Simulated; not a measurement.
# Cs3Bi2I9: properties at the relaxed cell, part 2 of 3

This session takes Cs3Bi2I9 and sets out to repeat the electronic structure at other levels of theory.

DFT PBE, scalar-relativistic, plane waves, PAW. The steps go on from the part before. Steps at another level of theory say so in their titles or inputs.

## (3) Level of theory: PBE with spin-orbit coupling

Contents of input.yaml:

```yaml
crystal:
  lattice:
    - [8.637347703, 0.0, 0.0]
    - [-4.3186738515, 7.4801625321, 0.0]
    - [0.0, 0.0, 22.227764323]
  atoms:
    - { symbol: Cs, position: [0.3333333333, 0.6666666667, 0.0658331221] }
    - { symbol: Cs, position: [0.6666666667, 0.3333333333, 0.5658331221] }
    - { symbol: Cs, position: [0.3333333333, 0.6666666667, 0.4341668779] }
    - { symbol: Cs, position: [0.6666666667, 0.3333333333, 0.9341668779] }
    - { symbol: Cs, position: [0.0, 0.0, 0.25] }
    - { symbol: Cs, position: [0.0, 0.0, 0.75] }
    - { symbol: Bi, position: [0.3333333333, 0.6666666667, 0.8428811521] }
    - { symbol: Bi, position: [0.6666666667, 0.3333333333, 0.3428811521] }
    - { symbol: Bi, position: [0.3333333333, 0.6666666667, 0.6571188479] }
    - { symbol: Bi, position: [0.6666666667, 0.3333333333, 0.1571188479] }
    - { symbol: I, position: [0.8347382496, 0.6694764993, 0.0837205635] }
    - { symbol: I, position: [0.1652617504, 0.8347382496, 0.5837205635] }
    - { symbol: I, position: [0.3305235007, 0.1652617504, 0.0837205635] }
    - { symbol: I, position: [0.1652617504, 0.3305235007, 0.5837205635] }
    - { symbol: I, position: [0.8347382496, 0.1652617504, 0.0837205635] }
    - { symbol: I, position: [0.6694764993, 0.8347382496, 0.5837205635] }
    - { symbol: I, position: [0.3305235007, 0.1652617504, 0.4162794365] }
    - { symbol: I, position: [0.1652617504, 0.8347382496, 0.9162794365] }
    - { symbol: I, position: [0.8347382496, 0.6694764993, 0.4162794365] }
    - { symbol: I, position: [0.6694764993, 0.8347382496, 0.9162794365] }
    - { symbol: I, position: [0.8347382496, 0.1652617504, 0.4162794365] }
    - { symbol: I, position: [0.1652617504, 0.3305235007, 0.9162794365] }
    - { symbol: I, position: [0.4988990365, 0.9977980729, 0.25] }
    - { symbol: I, position: [0.5011009635, 0.4988990365, 0.75] }
    - { symbol: I, position: [0.0022019271, 0.5011009635, 0.25] }
    - { symbol: I, position: [0.5011009635, 0.0022019271, 0.75] }
    - { symbol: I, position: [0.4988990365, 0.5011009635, 0.25] }
    - { symbol: I, position: [0.9977980729, 0.4988990365, 0.75] }
basis:
  ecutwfc: 420
kpoints:
  mp_grid: { grid: [6, 6, 2] }
  band_path:
    path:
      - [[0.0, 0.0, 0.0], [0.5, 0.0, 0.0], [0.33333333, 0.33333333, 0.0], [0.0, 0.0, 0.0], [0.0, 0.0, 0.5], [0.5, 0.0, 0.5], [0.33333333, 0.33333333, 0.5], [0.0, 0.0, 0.5]]
      - [[0.5, 0.0, 0.5], [0.5, 0.0, 0.0]]
      - [[0.33333333, 0.33333333, 0.5], [0.33333333, 0.33333333, 0.0]]
    npoints: 10
hamiltonian:
  xc: pbe
scf:
  occupations: { method: gaussian, width: 0.02 }
output:
  forces: true
  stress: true
  eigenvalues: true
  populations: true
  dos: { projected: true, de: 0.02 }
  bader: false
  write_density: true
  write_potential: true
  elf: true
  volumetric_format: npy
magnetization:
  noncollinear: true
  spin_orbit: true
```

The run is started by

```bash
dft run input.yaml --threads 8 --pin off --max-ram 22528MiB --backend cpu --events-out ev --progress --plain --runs-dir out
```

The log of the run:

```text
Warning: RAYON_NUM_THREADS=8 ignored (pool sized by the plan → 8); use --threads N
Engine: dft, x86_64-unknown-linux-gnu
Pseudopotentials: kind: paw_fr
Pseudopotential: Cs, paw_fr, valence charge 9, recommended cutoff 420 eV (normal), Cs.paw#standard-fr
Pseudopotential: Bi, paw_fr, valence charge 15, recommended cutoff 420 eV (normal), Bi.paw#standard-fr
Pseudopotential: I, paw_fr, valence charge 17, recommended cutoff 420 eV (normal), I.paw#standard-fr
Functional definition: PBE
  parameter kappa = 0.804
  parameter beta = 0.06672455060314922
  exchange = pbe_x(kappa = kappa, mu = beta*pi^2/3)
  correlation = pbe_c(beta = beta)
non-collinear run that drives no moment, with spin-orbit: no starting moment large enough to seed its density (crystal.atoms[].spin), no starting occupations that ask for one, no magnetisation constraint and no magnetic field, so the semilocal B_xc is pinned to zero
Crystal: 28 atoms, lattice volume = 1436.108 Å³
Basis set: ecut = 420 eV, 28089 PW (Γ), exchange–correlation on 120×120×300 points (8 copies of the dense FFT grid, shifted against one another)
Bands: 504, of which v1, the nominal top of the filled ones, is band 420 counted from 1 (419 counted from 0)
Symmetry: 24 space group operations + 24 with time reversal
Magnetic group: BNS 194.264 (UNI 1494), of the structure as read, at distance tolerance 1.1e-4 Å
k-points: 14 of 72
Projection manifold: j_resolved (fully-relativistic pseudo-atomic orbitals)
Non-local potential: Cs, projectors of the file, l = 0: 3, l = 1: 4, l = 2: 4, l = 3: 4
Non-local potential: Bi, projectors of the file, l = 0: 2, l = 1: 4, l = 2: 4, l = 3: 4
Non-local potential: I, projectors of the file, l = 0: 2, l = 1: 4, l = 2: 4, l = 3: 4
PAW form: soft (Blöchl's): semilocal exchange-correlation on the pseudo side does not see the compensation charge
PAW one-centre angular grid: Cs, 194 points (default); XC on 64 Gauss nodes
PAW one-centre angular grid: Bi, 590 points (default); XC on 96 Gauss nodes
PAW one-centre angular grid: I, 590 points (default); XC on 96 Gauss nodes
Initial density: superposition of atomic densities (chi_scale 0.1, normalization cell, long waves kept (reshape's long-wave potential 0.02 eV rms))
Initial wavefunctions: pseudopotential atomic-orbital guess
Functional: x = pbe(κ = 0.804, μ = 0.2195149727645171), c = pbe(β = 0.06672455060314922)
SCF iter   1: F=—  HF=-219126.266614 eV  |F-HF|=—  |Δ(HF+E_count)|=         —  Δρ=2.30e-2  dr2=1.98e1  dr2_m=0.00e0 (ungated)  ethr=3.10e-3  |M|=0.00e0 ∫|m|=0.00e0 μB  |m|>n=0.0e0 m-floor=0.0e0 τ_xc=0.0e0  β_m=0.30  ⟨swp⟩=9.0  Hψ=18615  notcnv=0  defer=704
preconditioner: auto → Resta (q_TF=auto, 2.223 Å⁻¹)  ε∞=3.1  [insulator: Δε(μ)=1.500 eV  Ē_g=9.227 eV  σ=0.020 eV  W_gap=1.00  n_scr=248 (ndim 8)  ℏωp=13.4 eV  f_vac=0.089  D(μ)=0.00/eV (n_scr^D=0)  ε∞_Penn≈3.1]
spin=Noncollinear: Resta preconditioning applied to the charge; magnetization (m_x, m_y, m_z) channels mix plain (no charge-response kernel on spin).
SCF iter   2: F=—  HF=-219121.642286 eV  |F-HF|=—  |Δ(HF+E_count)|=    4.62e0  Δρ=1.50e-2  dr2=9.18e0  dr2_m=0.00e0 (ungated)  ethr=3.10e-3  |M|=0.00e0 ∫|m|=0.00e0 μB  |m|>n=0.0e0 m-floor=0.0e0 τ_xc=0.0e0  β_m=0.58  ⟨swp⟩=2.9  Hψ=4154  notcnv=0  defer=1064
SCF iter   3: F=—  HF=-219117.703824 eV  |F-HF|=—  |Δ(HF+E_count)|=    3.94e0  Δρ=3.29e-3  dr2=5.29e-1  dr2_m=0.00e0 (ungated)  ethr=2.19e-3  |M|=0.00e0 ∫|m|=0.00e0 μB  |m|>n=0.0e0 m-floor=0.0e0 τ_xc=0.0e0  β_m=0.71  ⟨swp⟩=2.1  Hψ=4621  notcnv=0  defer=1064
SCF iter   4: F=—  HF=-219117.521635 eV  |F-HF|=—  |Δ(HF+E_count)|=   1.82e-1  Δρ=1.48e-3  dr2=7.42e-2  dr2_m=0.00e0 (ungated)  ethr=1.26e-4  |M|=0.00e0 ∫|m|=0.00e0 μB  |m|>n=0.0e0 m-floor=0.0e0 τ_xc=0.0e0  β_m=0.84  ⟨swp⟩=3.0  Hψ=4584  notcnv=0  defer=1064
SCF iter   5: F=—  HF=-219117.515765 eV  |F-HF|=—  |Δ(HF+E_count)|=   5.87e-3  Δρ=5.87e-4  dr2=1.43e-2  dr2_m=0.00e0 (ungated)  ethr=1.77e-5  |M|=0.00e0 ∫|m|=0.00e0 μB  |m|>n=0.0e0 m-floor=0.0e0 τ_xc=0.0e0  β_m=0.80  ⟨swp⟩=3.9  Hψ=6964  notcnv=0  defer=1064
SCF iter   6: F=—  HF=-219117.515787 eV  |F-HF|=—  |Δ(HF+E_count)|=   2.18e-5  Δρ=1.59e-4  dr2=6.06e-4  dr2_m=0.00e0 (ungated)  ethr=3.41e-6  |M|=0.00e0 ∫|m|=0.00e0 μB  |m|>n=0.0e0 m-floor=0.0e0 τ_xc=0.0e0  β_m=0.87  ⟨swp⟩=2.0  Hψ=4395  notcnv=0  defer=1064
SCF iter   7: F=—  HF=-219117.516501 eV  |F-HF|=—  |Δ(HF+E_count)|=   7.14e-4  Δρ=6.07e-5  dr2=1.02e-4  dr2_m=0.00e0 (ungated)  ethr=1.44e-7  |M|=0.00e0 ∫|m|=0.00e0 μB  |m|>n=0.0e0 m-floor=0.0e0 τ_xc=0.0e0  β_m=0.84  ⟨swp⟩=2.0  Hψ=5402  notcnv=0  defer=1064
SCF iter   8: F=—  HF=-219117.516580 eV  |F-HF|=—  |Δ(HF+E_count)|=   7.93e-5  Δρ=1.54e-5  dr2=5.71e-6  dr2_m=0.00e0 (ungated)  ethr=2.44e-8  |M|=0.00e0 ∫|m|=0.00e0 μB  |m|>n=0.0e0 m-floor=0.0e0 τ_xc=0.0e0  β_m=0.92  ⟨swp⟩=2.9  Hψ=5900  notcnv=0  defer=1064
SCF iter   9: F=—  HF=-219117.515915 eV  |F-HF|=—  |Δ(HF+E_count)|=   6.65e-4  Δρ=5.64e-6  dr2=6.71e-7  dr2_m=0.00e0 (ungated)  ethr=1.36e-9  |M|=0.00e0 ∫|m|=0.00e0 μB  |m|>n=0.0e0 m-floor=0.0e0 τ_xc=0.0e0  β_m=0.96  ⟨swp⟩=2.0  Hψ=5432  notcnv=0  defer=1064
SCF iter  10: F=-219117.515917 eV  HF=-219117.515917 eV  |F-HF|=8.66e-8  |Δ(HF+E_count)|=   1.57e-6  Δρ=2.07e-6  dr2=7.62e-8  dr2_m=0.00e0 (ungated)  ethr=2.38e-11  |M|=0.00e0 ∫|m|=0.00e0 μB  |m|>n=0.0e0 m-floor=0.0e0 τ_xc=0.0e0  ⟨swp⟩=25.7  Hψ=38187  notcnv=0
SCF 1 converged in 10 iterations: F = -219117.515917 eV  dr2 = 7.62e-8
NSCF: frozen V_eff on 93 k-points
```

Run time: 49 min. Hardware: 8 threads of Intel Xeon Platinum 8488C (Sapphire Rapids), shared host.

It was stopped at the time limit.

## (4) The same geometry with PBE with spin-orbit coupling

Changes to input.yaml since step 3:

```diff
@@ -38,8 +38,2 @@
   mp_grid: { grid: [6, 6, 2] }
-  band_path:
-    path:
-      - [[0.0, 0.0, 0.0], [0.5, 0.0, 0.0], [0.33333333, 0.33333333, 0.0], [0.0, 0.0, 0.0], [0.0, 0.0, 0.5], [0.5, 0.0, 0.5], [0.33333333, 0.33333333, 0.5], [0.0, 0.0, 0.5]]
-      - [[0.5, 0.0, 0.5], [0.5, 0.0, 0.0]]
-      - [[0.33333333, 0.33333333, 0.5], [0.33333333, 0.33333333, 0.0]]
-    npoints: 10
 hamiltonian:
```

The run is started by

```bash
dft run input.yaml --threads 8 --pin off --max-ram 22528MiB --backend cpu --events-out ev --progress --plain --runs-dir out
```

The log of the run:

```text
Warning: RAYON_NUM_THREADS=8 ignored (pool sized by the plan → 8); use --threads N
[... 10 set-up lines as earlier in the session ...]
non-collinear run that drives no moment, with spin-orbit: no starting moment large enough to seed its density (crystal.atoms[].spin), no starting occupations that ask for one, no magnetisation constraint and no magnetic field, so the semilocal B_xc is pinned to zero
Crystal: 28 atoms, lattice volume = 1436.108 Å³
Basis set: ecut = 420 eV, 28089 PW (Γ), exchange–correlation on 120×120×300 points (8 copies of the dense FFT grid, shifted against one another)
Bands: 504, of which v1, the nominal top of the filled ones, is band 420 counted from 1 (419 counted from 0)
[... 1 set-up line as earlier in the session ...]
Magnetic group: BNS 194.264 (UNI 1494), of the structure as read, at distance tolerance 1.1e-4 Å
k-points: 14 of 72
Projection manifold: j_resolved (fully-relativistic pseudo-atomic orbitals)
[... 10 set-up lines as earlier in the session ...]
SCF iter   1: F=—  HF=-219126.266614 eV  |F-HF|=—  |Δ(HF+E_count)|=         —  Δρ=2.30e-2  dr2=1.98e1  dr2_m=0.00e0 (ungated)  ethr=3.10e-3  |M|=0.00e0 ∫|m|=0.00e0 μB  |m|>n=0.0e0 m-floor=0.0e0 τ_xc=0.0e0  β_m=0.30  ⟨swp⟩=9.0  Hψ=18615  notcnv=0  defer=704
preconditioner: auto → Resta (q_TF=auto, 2.223 Å⁻¹)  ε∞=3.1  [insulator: Δε(μ)=1.500 eV  Ē_g=9.227 eV  σ=0.020 eV  W_gap=1.00  n_scr=248 (ndim 8)  ℏωp=13.4 eV  f_vac=0.089  D(μ)=0.00/eV (n_scr^D=0)  ε∞_Penn≈3.1]
spin=Noncollinear: Resta preconditioning applied to the charge; magnetization (m_x, m_y, m_z) channels mix plain (no charge-response kernel on spin).
SCF iter   2: F=—  HF=-219121.642286 eV  |F-HF|=—  |Δ(HF+E_count)|=    4.62e0  Δρ=1.50e-2  dr2=9.18e0  dr2_m=0.00e0 (ungated)  ethr=3.10e-3  |M|=0.00e0 ∫|m|=0.00e0 μB  |m|>n=0.0e0 m-floor=0.0e0 τ_xc=0.0e0  β_m=0.58  ⟨swp⟩=2.9  Hψ=4154  notcnv=0  defer=1064
SCF iter   3: F=—  HF=-219117.703824 eV  |F-HF|=—  |Δ(HF+E_count)|=    3.94e0  Δρ=3.29e-3  dr2=5.29e-1  dr2_m=0.00e0 (ungated)  ethr=2.19e-3  |M|=0.00e0 ∫|m|=0.00e0 μB  |m|>n=0.0e0 m-floor=0.0e0 τ_xc=0.0e0  β_m=0.71  ⟨swp⟩=2.1  Hψ=4621  notcnv=0  defer=1064
SCF iter   4: F=—  HF=-219117.521635 eV  |F-HF|=—  |Δ(HF+E_count)|=   1.82e-1  Δρ=1.48e-3  dr2=7.42e-2  dr2_m=0.00e0 (ungated)  ethr=1.26e-4  |M|=0.00e0 ∫|m|=0.00e0 μB  |m|>n=0.0e0 m-floor=0.0e0 τ_xc=0.0e0  β_m=0.84  ⟨swp⟩=3.0  Hψ=4584  notcnv=0  defer=1064
SCF iter   5: F=—  HF=-219117.515765 eV  |F-HF|=—  |Δ(HF+E_count)|=   5.87e-3  Δρ=5.87e-4  dr2=1.43e-2  dr2_m=0.00e0 (ungated)  ethr=1.77e-5  |M|=0.00e0 ∫|m|=0.00e0 μB  |m|>n=0.0e0 m-floor=0.0e0 τ_xc=0.0e0  β_m=0.80  ⟨swp⟩=3.9  Hψ=6964  notcnv=0  defer=1064
SCF iter   6: F=—  HF=-219117.515787 eV  |F-HF|=—  |Δ(HF+E_count)|=   2.18e-5  Δρ=1.59e-4  dr2=6.06e-4  dr2_m=0.00e0 (ungated)  ethr=3.41e-6  |M|=0.00e0 ∫|m|=0.00e0 μB  |m|>n=0.0e0 m-floor=0.0e0 τ_xc=0.0e0  β_m=0.87  ⟨swp⟩=2.0  Hψ=4395  notcnv=0  defer=1064
SCF iter   7: F=—  HF=-219117.516501 eV  |F-HF|=—  |Δ(HF+E_count)|=   7.14e-4  Δρ=6.07e-5  dr2=1.02e-4  dr2_m=0.00e0 (ungated)  ethr=1.44e-7  |M|=0.00e0 ∫|m|=0.00e0 μB  |m|>n=0.0e0 m-floor=0.0e0 τ_xc=0.0e0  β_m=0.84  ⟨swp⟩=2.0  Hψ=5402  notcnv=0  defer=1064
SCF iter   8: F=—  HF=-219117.516580 eV  |F-HF|=—  |Δ(HF+E_count)|=   7.93e-5  Δρ=1.54e-5  dr2=5.71e-6  dr2_m=0.00e0 (ungated)  ethr=2.44e-8  |M|=0.00e0 ∫|m|=0.00e0 μB  |m|>n=0.0e0 m-floor=0.0e0 τ_xc=0.0e0  β_m=0.92  ⟨swp⟩=2.9  Hψ=5900  notcnv=0  defer=1064
SCF iter   9: F=—  HF=-219117.515915 eV  |F-HF|=—  |Δ(HF+E_count)|=   6.65e-4  Δρ=5.64e-6  dr2=6.71e-7  dr2_m=0.00e0 (ungated)  ethr=1.36e-9  |M|=0.00e0 ∫|m|=0.00e0 μB  |m|>n=0.0e0 m-floor=0.0e0 τ_xc=0.0e0  β_m=0.96  ⟨swp⟩=2.0  Hψ=5432  notcnv=0  defer=1064
SCF iter  10: F=-219117.515917 eV  HF=-219117.515917 eV  |F-HF|=8.66e-8  |Δ(HF+E_count)|=   1.57e-6  Δρ=2.07e-6  dr2=7.62e-8  dr2_m=0.00e0 (ungated)  ethr=2.38e-11  |M|=0.00e0 ∫|m|=0.00e0 μB  |m|>n=0.0e0 m-floor=0.0e0 τ_xc=0.0e0  ⟨swp⟩=25.7  Hψ=38187  notcnv=0
SCF 1 converged in 10 iterations: F = -219117.515917 eV  dr2 = 7.62e-8
SCF converged after 10 iterations
Magnetization: |M| = 0.0000 μB,  M = (+0.0000, +0.0000, +0.0000) μB
Absolute magnetization: 0.0000 μB (∫|m|)
  site 0: m = (+0.0000, +0.0000, +0.0000) μB, |m| = 0.0000 μB  (R = 1.72 Å)
  site 1: m = (+0.0000, +0.0000, +0.0000) μB, |m| = 0.0000 μB  (R = 1.72 Å)
  site 2: m = (+0.0000, +0.0000, +0.0000) μB, |m| = 0.0000 μB  (R = 1.72 Å)
  site 3: m = (+0.0000, +0.0000, +0.0000) μB, |m| = 0.0000 μB  (R = 1.72 Å)
  site 4: m = (+0.0000, +0.0000, +0.0000) μB, |m| = 0.0000 μB  (R = 1.78 Å)
  site 5: m = (+0.0000, +0.0000, +0.0000) μB, |m| = 0.0000 μB  (R = 1.78 Å)
  site 6: m = (+0.0000, +0.0000, +0.0000) μB, |m| = 0.0000 μB  (R = 1.24 Å)
  site 7: m = (+0.0000, +0.0000, +0.0000) μB, |m| = 0.0000 μB  (R = 1.24 Å)
  site 8: m = (+0.0000, +0.0000, +0.0000) μB, |m| = 0.0000 μB  (R = 1.24 Å)
  site 9: m = (+0.0000, +0.0000, +0.0000) μB, |m| = 0.0000 μB  (R = 1.24 Å)
  site 10: m = (+0.0000, +0.0000, +0.0000) μB, |m| = 0.0000 μB  (R = 1.24 Å)
  site 11: m = (+0.0000, +0.0000, +0.0000) μB, |m| = 0.0000 μB  (R = 1.24 Å)
  site 12: m = (+0.0000, +0.0000, +0.0000) μB, |m| = 0.0000 μB  (R = 1.24 Å)
  site 13: m = (+0.0000, +0.0000, +0.0000) μB, |m| = 0.0000 μB  (R = 1.24 Å)
  site 14: m = (+0.0000, +0.0000, +0.0000) μB, |m| = 0.0000 μB  (R = 1.24 Å)
  site 15: m = (+0.0000, +0.0000, +0.0000) μB, |m| = 0.0000 μB  (R = 1.24 Å)
  site 16: m = (+0.0000, +0.0000, +0.0000) μB, |m| = 0.0000 μB  (R = 1.24 Å)
  site 17: m = (+0.0000, +0.0000, +0.0000) μB, |m| = 0.0000 μB  (R = 1.24 Å)
  site 18: m = (+0.0000, +0.0000, +0.0000) μB, |m| = 0.0000 μB  (R = 1.24 Å)
  site 19: m = (+0.0000, +0.0000, +0.0000) μB, |m| = 0.0000 μB  (R = 1.24 Å)
  site 20: m = (+0.0000, +0.0000, +0.0000) μB, |m| = 0.0000 μB  (R = 1.24 Å)
  site 21: m = (+0.0000, +0.0000, +0.0000) μB, |m| = 0.0000 μB  (R = 1.24 Å)
  site 22: m = (+0.0000, +0.0000, +0.0000) μB, |m| = 0.0000 μB  (R = 1.34 Å)
  site 23: m = (+0.0000, +0.0000, +0.0000) μB, |m| = 0.0000 μB  (R = 1.34 Å)
  site 24: m = (+0.0000, +0.0000, +0.0000) μB, |m| = 0.0000 μB  (R = 1.34 Å)
  site 25: m = (+0.0000, +0.0000, +0.0000) μB, |m| = 0.0000 μB  (R = 1.34 Å)
  site 26: m = (+0.0000, +0.0000, +0.0000) μB, |m| = 0.0000 μB  (R = 1.34 Å)
  site 27: m = (+0.0000, +0.0000, +0.0000) μB, |m| = 0.0000 μB  (R = 1.34 Å)
Free energy (F): -219117.515917 eV
Harris-Foulkes:  -219117.515917 eV  (|F-HF|=8.66e-8)
Internal energy: -219117.515917 eV  (E = F + TS)
E sigma→0 (E₀):  -219117.515917 eV
Fermi energy:    4.366030 eV
--- Per-component energies (eV) ---
  E_band       = -8447.515348
  E_kinetic    = 5456.505696
  E_local      = -53631.621533  (includes V_loc(G=0)·N_el)
  E_nonlocal   = 809.959071
  E_hartree    = 25671.803832
  E_xc         = -3958.187287
  E_vxc        = -3648.345836  (∫ρ·V_xc dr)
  E_paw        = -160000.119838  (= ΣΔE_a)
  E_vpaw       = -8777.634997  (= ΣTr[D̂ρ^β])
  E_aug_tail   = -0.001620  (compensation charges beyond the density's cutoff)
  E_ewald      = -33465.854237
  E_smearing   = -0.000000  (= −TS)
  E_closure    = 0.000000  (closes the sum)
  Σ components = -219117.515917   (vs F -219117.515917, Δ=0.00e0)
--- Forces (eV/Å), atoms counted from 1 ---
  atom   1  Cs     0.00000000     0.00000000     0.00994091
  atom   2  Cs     0.00000000    -0.00000000     0.00994091
  atom   3  Cs     0.00000000     0.00000000    -0.00994091
  atom   4  Cs    -0.00000000    -0.00000000    -0.00994091
  atom   5  Cs    -0.00000000     0.00000000     0.00000000
  atom   6  Cs     0.00000000    -0.00000000     0.00000000
  atom   7  Bi     0.00000000    -0.00000000    -0.03011261
  atom   8  Bi     0.00000000     0.00000000    -0.03011261
  atom   9  Bi     0.00000000    -0.00000000     0.03011261
  atom  10  Bi     0.00000000     0.00000000     0.03011261
  atom  11  I      0.00000000     0.06753037    -0.04425199
  atom  12  I     -0.05848301     0.03376518    -0.04425199
  atom  13  I     -0.05848301    -0.03376518    -0.04425199
  atom  14  I     -0.00000000    -0.06753037    -0.04425199
  atom  15  I      0.05848301    -0.03376518    -0.04425199
  atom  16  I      0.05848301     0.03376518    -0.04425199
  atom  17  I     -0.05848301    -0.03376518     0.04425199
  atom  18  I     -0.05848301     0.03376518     0.04425199
  atom  19  I      0.00000000     0.06753037     0.04425199
  atom  20  I      0.05848301     0.03376518     0.04425199
  atom  21  I      0.05848301    -0.03376518     0.04425199
  atom  22  I      0.00000000    -0.06753037     0.04425199
  atom  23  I      0.00000000    -0.08127623     0.00000000
  atom  24  I      0.07038728    -0.04063811     0.00000000
  atom  25  I      0.07038728     0.04063811     0.00000000
  atom  26  I      0.00000000     0.08127623     0.00000000
  atom  27  I     -0.07038728     0.04063811     0.00000000
  atom  28  I     -0.07038728    -0.04063811     0.00000000
  max |Σ_I F_I| component: 4.16e-17 eV/Å
--- Stress (GPa, compression-positive) ---
        0.158987       0.000000       0.000000
        0.000000       0.158987       0.000000
        0.000000       0.000000       0.158452
  P = ⅓ Tr σ = 0.1588 GPa (1.588 kbar)
--- Band table (eV; the first three rows and the last of 14) ---
[... 4 lines left out ...]
--- Löwdin populations: 28 sites ---
  site symbol       q [e]
     0     Cs      8.2702
     1     Cs      8.2702
     2     Cs      8.2702
     3     Cs      8.2702
     4     Cs      8.2739
     5     Cs      8.2739
     6     Bi     14.3927
     7     Bi     14.3927
     8     Bi     14.3927
     9     Bi     14.3927
    10      I     17.3303
    11      I     17.3303
    12      I     17.3303
    13      I     17.3303
    14      I     17.3303
    15      I     17.3303
    16      I     17.3303
    17      I     17.3303
    18      I     17.3303
    19      I     17.3303
    20      I     17.3303
    21      I     17.3303
    22      I     17.3354
    23      I     17.3354
    24      I     17.3354
    25      I     17.3354
    26      I     17.3354
    27      I     17.3354
  spilling = 0.001962 (of n_electrons = 420.000000)
```

Run time: 13 min. Hardware: 8 threads of Intel Xeon Platinum 8488C (Sapphire Rapids), shared host; peak memory 17 GiB.

Site by site:

| atom | Löwdin electrons |
| --- | --- |
| Cs1 | 8.27 |
| Cs2 | 8.27 |
| Cs3 | 8.27 |
| Cs4 | 8.27 |
| Cs5 | 8.27 |
| Cs6 | 8.27 |
| Bi7 | 14.39 |
| Bi8 | 14.39 |
| Bi9 | 14.39 |
| Bi10 | 14.39 |
| I11 | 17.33 |
| I12 | 17.33 |
| I13 | 17.33 |
| I14 | 17.33 |
| I15 | 17.33 |
| I16 | 17.33 |
| I17 | 17.33 |
| I18 | 17.33 |
| I19 | 17.33 |
| I20 | 17.33 |
| I21 | 17.33 |
| I22 | 17.33 |
| I23 | 17.34 |
| I24 | 17.34 |
| I25 | 17.34 |
| I26 | 17.34 |
| I27 | 17.34 |
| I28 | 17.34 |

The Löwdin counts miss 0.83 of the 420 electrons, which the atomic orbitals do not span, so they are no charges.

Density in a lattice plane of the grid's cell (edges 8.64 and 22.23 Å, at 0.331 of the third edge), which holds Cs and Bi and I.

Values in e/Å³, 12 rows by 6 columns:
```
 0.20 17.58  0.19  0.13  0.67  0.12
 0.02  0.06  0.02  0.01  0.01  0.01
 0.19  0.02  0.19  0.18  0.02  0.18
 0.02  0.06  0.02  0.01  0.01  0.01
 0.20 17.58  0.19  0.13  0.67  0.12
 0.02  0.04  0.02  0.02  0.13  0.02
 0.20  0.02  0.21  0.20  0.08  0.21
 0.02  0.00  0.02  0.14  6.97  0.14
 0.19  0.01  0.19  0.19  0.05  0.18
 0.02  0.00  0.02  0.14  6.97  0.14
 0.20  0.02  0.21  0.20  0.08  0.21
 0.02  0.04  0.02  0.02  0.13  0.02
```
Columns run along the first of these edges and rows up along the second, over one cell in 6 and 12 even steps from the bottom left corner. Atoms in the plane (fractional): Cs at (0.67, 0.57), Cs at (0.67, 0.93), Bi at (0.67, 0.34), Bi at (0.67, 0.16), I at (0.17, 0.58), I at (0.17, 0.92).

ELF in the same plane.

Ten even steps from '0' (0.01) to '9' (0.89):
```
8768068490
8538249980
1773000100
4002750037
8208871068
4002750037
1773000100
8538249980
8768068490
0230003500
8006860048
8208862347
1001123131
4003524524
8208860048
4003524524
1001123131
8208862347
8006860048
0230003500
```
Columns run along the first of these edges and rows up along the second, over one cell in 10 and 20 even steps from the bottom left corner. Atoms in the plane (fractional): Cs at (0.67, 0.57), Cs at (0.67, 0.93), Bi at (0.67, 0.34), Bi at (0.67, 0.16), I at (0.17, 0.58), I at (0.17, 0.92).

Both are smooth fields of the valence electrons: close to the nuclei they are not physical.

Outside the cores ELF peaks at 0.82 beside I, off the lines to its neighbours, 1.4 Å from I.

(Part 2 of 3 ends here.)
